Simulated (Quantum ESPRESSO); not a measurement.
The system is TiAs.

```xyz
4
Lattice="3.6802 0.0000 0.0000 -1.8401 3.1871 0.0000 0.0000 0.0000 6.0237" Properties=species:S:1:pos:R:3 pbc="T T T"
As    0.0000    2.1248    1.5059
As    1.8401    1.0624    4.5178
Ti    0.0000    0.0000    0.0000
Ti    0.0000    0.0000    3.0118
```

The cell is a database's computed one.

Base run:

```yaml
Program: Quantum ESPRESSO 7.5
Functional: LDA
Potentials_or_basis: GBRV 1.5 LDA
Cutoff: 612 eV
Density_cutoff: 4898 eV
k_mesh: 8 × 8 × 5
Occupations: fermi-dirac, width 0.05 eV
Spin: no spin polarisation
```

Its results: band gap on the k mesh none (metal or under the smearing width); pressure -6.3 GPa.

Question: The run is repeated on the same cell with these changes: functional from LDA to PBEsol; potentials or basis from GBRV 1.5 LDA to GBRV 1.5 PBEsol. What comes out?

Answer: Band gap on the k mesh none (metal or under the smearing width); pressure -3.2 GPa.

Wall-clock times with 4 atoms in the input: LDA band structure, 79 s; PBEsol band structure, 82 s. They ran on 2 MPI ranks of Arm Neoverse V1. The times give a sense of scale, and aren't a controlled comparison. The hosts were shared, so the times are rough.
